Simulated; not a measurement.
The cell is the one relaxed in the Materials Project (mp-574283), not relaxed further here; entries there can be hypothetical.

GdTe: DFT, PBE, PAW with the program's default frozen-core files, scalar-relativistic.

Command: `dft run input.yaml --threads 1 --pin off --max-ram 3072MiB --backend cpu --events-out ev --progress --plain --runs-dir out` The run took about 34 s on 1 thread of a shared machine.

```yaml
crystal:
  lattice:
    - [0.0, 3.1129287316, 3.1129287316]
    - [3.1129287316, 0.0, 3.1129287316]
    - [3.1129287316, 3.1129287316, 0.0]
  atoms:
    - { symbol: Gd, position: [0.0, 0.0, 0.0], spin: 7.0 }
    - { symbol: Te, position: [0.5, 0.5, 0.5] }
magnetization:
  spin_polarized: true
kpoints:
  mp_grid: { grid: [9, 9, 9] }
  band_path:
    path:
      - [0.0, 0.0, 0.0]
      - [0.5, 0.0, 0.5]
      - [0.625, 0.25, 0.625]
      - [0.375, 0.375, 0.75]
      - [0.0, 0.0, 0.0]
      - [0.5, 0.5, 0.5]
      - [0.5, 0.25, 0.75]
      - [0.5, 0.0, 0.5]
    npoints: 8
scf:
  occupations: { method: fermi_dirac, width: 0.05 }
hamiltonian:
  xc: pbe
  pseudopotentials: { kind: paw }
output:
  forces: true
  stress: true
  eigenvalues: true
  efg: { contact_densities: true }
  populations: true
  bader: true
  dos: { projected: true, de: 0.2, e_range: [-14, 8] }
  write_density: true
  write_potential: true
  elf: true
  volumetric_format: npy
```

Output:

```
Gd: projections on atomic orbitals take those of the free atom [Kr 4d10] 4f7 5s2 5p6 5d1 6s2, of charge +0.00 (hamiltonian.pseudopotentials.projection_atoms); the dataset's partial waves leave at most 2.5e-4 of an orbital's norm unspanned inside its sphere
Te, Gd: output.efg is read without spin–orbit coupling, which moves field gradients at and beside such atoms by some per cent and up to a factor of two; PAW files take it under magnetization.noncollinear and magnetization.spin_orbit
Engine: dft
Pseudopotentials: kind: paw
Pseudopotential: Gd, paw, valence charge 18, recommended cutoff 420 eV (normal)
Pseudopotential: Te, paw, valence charge 16, recommended cutoff 420 eV (normal)
Functional definition: PBE
  parameter kappa = 0.804
  parameter beta = 0.06672455060314922
  exchange = pbe_x(kappa = kappa, mu = beta*pi^2/3)
  correlation = pbe_c(beta = beta)
Crystal: 2 atoms, lattice volume = 60.331 Å³
Basis set: ecut = 420 eV, 1243 PW (Γ), exchange–correlation on 60×60×60 points (8 copies of the dense FFT grid, shifted against one another)
Bands: 25, of which v1, the nominal top of the filled ones, is band 17 counted from 1 (16 counted from 0)
Symmetry: 48 space group operations
Space group: Fm-3m (ITA 225), of the structure as read, at distance tolerance 3.9e-5 Å
Magnetic group: BNS 225.116 (UNI 1618), of the structure as read, at distance tolerance 3.9e-5 Å
k-points: 35 of 729
Non-local potential: Gd, projectors of the file, l = 0: 3, l = 1: 2, l = 2: 2, l = 3: 3
Non-local potential: Te, projectors of the file, l = 0: 2, l = 1: 2, l = 2: 2, l = 3: 2
PAW form: soft (Blöchl's): semilocal exchange-correlation on the pseudo side does not see the compensation charge
PAW one-centre angular grid: Gd, 590 points (default); XC on 64 Gauss nodes
PAW one-centre angular grid: Te, 590 points (default); XC on 64 Gauss nodes
Initial density: superposition of atomic densities (chi_scale 0.1, normalization cell, long waves kept (reshape's long-wave potential 0.00 eV rms))
Starting moments: Σ|m| = 7 μB on 1 of 2 sites
Initial wavefunctions: pseudopotential atomic-orbital guess
Functional: x = pbe(κ = 0.804, μ = 0.2195149727645171), c = pbe(β = 0.06672455060314922)
SCF iter   1: F=—  HF=-16315.855406 eV  |F-HF|=—  |Δ(HF+E_count)|=         —  Δρ=2.99e-2 (↑2.99e-2 ↓2.24e-2)  dr2=2.97e0  dr2_m=2.70e-2  M=6.714 μB ∫|m|=6.830 μB  β_m=0.30  ethr=3.10e-3  ⟨swp⟩=5.9  Hψ=7674  notcnv=0
Mixer restart at iter 1: flushing history
preconditioner: auto → Kerker (q_TF=auto, 2.480 Å⁻¹)  [metal: Δε(μ)=0.016 eV  Ē_g=6.209 eV  σ=0.050 eV  W_gap=0.08  n_scr=14 (ndim 8)  ℏωp=19.1 eV  f_vac=0.000  D(μ)=5.94/eV (n_scr^D=64)]
spin=Collinear: Kerker preconditioning applied to the charge; magnetization (m = ρ↑ − ρ↓) channel mixes plain (no charge-response kernel on spin).
SCF iter   2: F=—  HF=-16315.348744 eV  |F-HF|=—  |Δ(HF+E_count)|=   5.07e-1  Δρ=1.72e-2 (↑1.72e-2 ↓1.44e-2)  dr2=1.14e0  dr2_m=1.26e-2  M=6.710 μB ∫|m|=6.818 μB  β_m=0.43  ethr=3.10e-3  ⟨swp⟩=3.2  Hψ=3650  notcnv=0  defer=13
SCF iter   3: F=—  HF=-16315.048355 eV  |F-HF|=—  |Δ(HF+E_count)|=   3.00e-1  Δρ=7.10e-3 (↑7.10e-3 ↓6.82e-3)  dr2=2.02e-1  dr2_m=3.82e-3  M=6.693 μB ∫|m|=6.795 μB  β_m=0.51  ethr=3.10e-3  ⟨swp⟩=2.8  Hψ=2764  notcnv=0  defer=14
SCF iter   4: F=—  HF=-16314.986752 eV  |F-HF|=—  |Δ(HF+E_count)|=   6.16e-2  Δρ=3.90e-3 (↑1.40e-3 ↓3.90e-3)  dr2=8.07e-3  dr2_m=1.83e-3  M=6.698 μB ∫|m|=6.798 μB  β_m=0.76  ethr=5.93e-4  ⟨swp⟩=3.6  Hψ=3940  notcnv=0  defer=15
SCF iter   5: F=—  HF=-16315.014054 eV  |F-HF|=—  |Δ(HF+E_count)|=   2.73e-2  Δρ=3.82e-3 (↑7.85e-4 ↓3.82e-3)  dr2=5.30e-3  dr2_m=2.53e-3  M=6.735 μB ∫|m|=6.831 μB  β_m=0.62  ethr=2.37e-5  ⟨swp⟩=2.0  Hψ=3558  notcnv=0  defer=16
SCF iter   6: F=—  HF=-16315.033861 eV  |F-HF|=—  |Δ(HF+E_count)|=   1.98e-2  Δρ=1.10e-3 (↑6.34e-4 ↓1.10e-3)  dr2=5.33e-4  dr2_m=3.33e-4  M=6.796 μB ∫|m|=6.884 μB  β_m=0.86  ethr=1.56e-5  ⟨swp⟩=2.4  Hψ=3533  notcnv=0  defer=16
SCF iter   7: F=—  HF=-16315.035108 eV  |F-HF|=—  |Δ(HF+E_count)|=   1.25e-3  Δρ=4.11e-4 (↑1.45e-4 ↓4.11e-4)  dr2=1.19e-4  dr2_m=3.26e-5  M=6.810 μB ∫|m|=6.897 μB  β_m=0.93  ethr=1.57e-6  ⟨swp⟩=2.0  Hψ=3516  notcnv=0  defer=15
SCF iter   8: F=—  HF=-16315.035369 eV  |F-HF|=—  |Δ(HF+E_count)|=   2.61e-4  Δρ=6.08e-5 (↑3.84e-5 ↓6.08e-5)  dr2=7.71e-6  dr2_m=3.50e-7  M=6.819 μB ∫|m|=6.905 μB  β_m=0.96  ethr=3.50e-7  ⟨swp⟩=2.0  Hψ=3204  notcnv=0  defer=15
SCF iter   9: F=—  HF=-16315.035377 eV  |F-HF|=—  |Δ(HF+E_count)|=   7.71e-6  Δρ=1.86e-5 (↑1.74e-5 ↓1.86e-5)  dr2=6.67e-7  dr2_m=8.99e-8  M=6.822 μB ∫|m|=6.907 μB  β_m=0.98  ethr=2.27e-8  ⟨swp⟩=2.4  Hψ=3214  notcnv=0  defer=15
SCF iter  10: F=—  HF=-16315.035377 eV  |F-HF|=—  |Δ(HF+E_count)|=   8.34e-7  Δρ=9.48e-6 (↑4.63e-6 ↓9.48e-6)  dr2=1.01e-7  dr2_m=5.68e-9  M=6.822 μB ∫|m|=6.907 μB  β_m=0.99  ethr=1.96e-9  ⟨swp⟩=2.1  Hψ=2446  notcnv=0  defer=15
SCF iter  11: F=—  HF=-16315.035378 eV  |F-HF|=—  |Δ(HF+E_count)|=   2.32e-7  Δρ=1.81e-6 (↑1.43e-6 ↓1.81e-6)  dr2=4.34e-9  dr2_m=2.56e-10  M=6.822 μB ∫|m|=6.907 μB  β_m=1.00  ethr=2.96e-10  ⟨swp⟩=2.2  Hψ=3188  notcnv=0  defer=15
SCF iter  12: F=-16315.035378 eV  HF=-16315.035378 eV  |F-HF|=1.14e-8  |Δ(HF+E_count)|=   7.65e-9  Δρ=4.76e-6 (↑5.45e-7 ↓4.76e-6)  dr2=1.20e-8  dr2_m=3.40e-9  M=6.822 μB ∫|m|=6.907 μB  ethr=1.28e-11  ⟨swp⟩=7.7  Hψ=11057  notcnv=0
SCF 1 converged in 12 iterations: F = -16315.035378 eV  dr2 = 1.20e-8
  greatest PAW one-centre occupation: 0.999 electrons in one spin orbital (limit 2), on the Gd atom at site 0 (counted from 0), in its partial waves of l = 0
NSCF: frozen V_eff on 57 k-points
SCF converged after 12 iterations
Magnetization: 6.8218 μB (20.4109 up, 13.5891 down)
Absolute magnetization: 6.9071 μB (∫|ρ↑−ρ↓|, with the PAW one-centre terms)
Spin contamination: 0.0581 ħ² per cell (⟨S²⟩ above its minimum at these occupations)
Per-site moments (μB) at R_I (Å): [(6.7901931365300605, 1.284083101785), (-0.03396230067921699, 1.284083101785)]
Free energy (F): -16315.035378 eV
Harris-Foulkes:  -16315.035378 eV  (|F-HF|=1.14e-8)
Internal energy: -16315.010735 eV  (E = F + TS)
E sigma→0 (E₀):  -16315.023056 eV
Entropy (-TS):   -0.024643 eV (-12.322 meV/atom)
Fermi energy:    12.872044 eV
--- Per-component energies (eV) ---
  E_band       = -240.666052
  E_kinetic    = 580.417809
  E_local      = -3256.153262  (includes V_loc(G=0)·N_el)
  E_nonlocal   = -10.834432
  E_hartree    = 1646.540733
  E_xc         = -356.478770
  E_vxc        = -355.938377  (∫ρ·V_xc dr)
  E_paw        = -11117.397036  (= ΣΔE_a)
  E_vpaw       = -491.245422  (= ΣTr[D̂ρ^β])
  E_aug_tail   = -0.000187  (compensation charges beyond the density's cutoff)
  E_ewald      = -3801.105589
  E_smearing   = -0.024643  (= −TS)
  E_closure    = 0.000000  (closes the sum)
  Σ components = -16315.035378   (vs F -16315.035378, Δ=0.00e0)
--- Forces (eV/Å), atoms counted from 1 ---
  atom   1  Gd    -0.00000000    -0.00000000    -0.00000000
  atom   2  Te     0.00000000    -0.00000000    -0.00000000
  max |Σ_I F_I| component: 2.62e-29 eV/Å
--- Stress (GPa, compression-positive) ---
        0.943972      -0.000000      -0.000000
       -0.000000       0.943972      -0.000000
        0.000000      -0.000000       0.943972
  P = ⅓ Tr σ = 0.9440 GPa (9.440 kbar)
--- PAW observables at the nuclei: V_zz in 10²¹ V/m², potentials from the cell's mean, atoms counted from 1 ---
  atom   1  Gd V_zz =    -0.000000   η = 0.0000   by run symmetry: forbidden
            electrostatic potential = -11777.402456 V   contact ρ = 3982590.201454 e/Å³   contact ρ_s (e/Å³): all electrons +6.795030, valence +75.486055
  atom   2  Te V_zz =    -0.000000   η = 0.0000   by run symmetry: forbidden
            electrostatic potential = -8651.191458 V   contact ρ = 1468697.774133 e/Å³   contact ρ_s (e/Å³): all electrons -1.157032, valence -1.103240
--- Band table (eV; the first three rows and the last of 70) ---
  k-point 0 ↑: bands = ["-32.7285", "-24.7606", "-24.7606", "-24.7361", "-24.7361", "-24.7361", "-10.2356", "-10.2356", "-10.2356", "-0.0052", "8.0638", "8.0638", "8.0638", "8.2027", "8.2136", "8.2136", "8.2136", "11.0465", "11.0465", "11.0465", "12.7426", "12.7426", "12.7426", "13.3530", "13.3530"]
  k-point 1 ↑: bands = ["-32.7279", "-24.7606", "-24.7606", "-24.7360", "-24.7360", "-24.7360", "-10.2533", "-10.2360", "-10.2360", "0.1001", "8.0418", "8.0718", "8.0718", "8.2055", "8.2088", "8.2088", "8.2138", "10.2143", "10.5836", "10.5836", "12.9466", "12.9466", "12.9519", "13.9748", "13.9748"]
  k-point 2 ↑: bands = ["-32.7266", "-24.7608", "-24.7608", "-24.7359", "-24.7357", "-24.7357", "-10.2974", "-10.2372", "-10.2372", "0.3837", "7.9326", "8.0977", "8.0977", "8.1973", "8.1973", "8.2123", "8.2145", "9.0024", "9.8553", "9.8553", "13.1842", "13.4143", "13.4143", "15.2744", "15.2744"]
  k-point 34 ↓: bands = ["-29.7258", "-24.7669", "-24.7648", "-24.7429", "-24.7426", "-24.7418", "-8.1812", "-8.1535", "-8.1159", "0.9089", "8.3590", "8.9114", "8.9239", "12.9380", "13.0606", "13.1817", "13.1845", "13.1943", "13.2174", "13.3002", "14.2358", "14.7796", "15.3730", "16.5888", "16.6380"]
--- Löwdin populations: 2 sites ---
  site symbol       q [e]    m [muB]
     0     Gd     17.8501     6.8805
     1     Te     16.0708    -0.0444
  spilling = 0.002327 (of n_electrons = 34.000000)
--- Bader charges: 2 sites ---
  site symbol  charge [e]  shift [e]    m [muB]
     0     Gd      1.4182     0.0000     6.8340
     1     Te     -1.4182     0.0000    -0.0122
  estimated error of the sums over rays = 4.5e-4 e
```

populations.tsv:

```
# site	symbol	l	j	q_up	q_dn
# orbitals = lowdin
# n_electrons = 34.000000
# spilling = 0.002327
# projection_atom_Gd: [Kr 4d10] 4f7 5s2 5p6 5d1 6s2
0	Gd	0_5S	-	0.991856	0.993599
0	Gd	0_6S	-	0.228724	0.216255
0	Gd	1_5P	-	2.995865	2.991343
0	Gd	2_5D	-	1.154881	0.996136
0	Gd	3_4F	-	6.994009	0.287457
1	Te	0_5S	-	0.813592	0.816568
1	Te	1_5P	-	2.201783	2.243364
1	Te	2_4D	-	4.997821	4.997636
```

bader_charges.tsv:

```
# site	symbol	x_ang	y_ang	z_ang	partial_charge_e	electrons	volume_ang3	relative_density_drop	shared_charge_e	partial_wave_shift_e	spin_moment_mub
# quadrature_error_electrons = 4.5e-4
0	Gd	0.0000	0.0000	0.0000	1.41821	62.58179	20.25	-	1.41821	0.00000	6.83398
1	Te	3.1129	3.1129	3.1129	-1.41821	53.41821	40.08	-	-1.41821	0.00000	-0.01225
```

Semilocal functionals without a Hubbard term describe localised f shells poorly; where the shell is localised, the real material differs.

Other magnetic orders may lie lower; this is the state that the run reached.
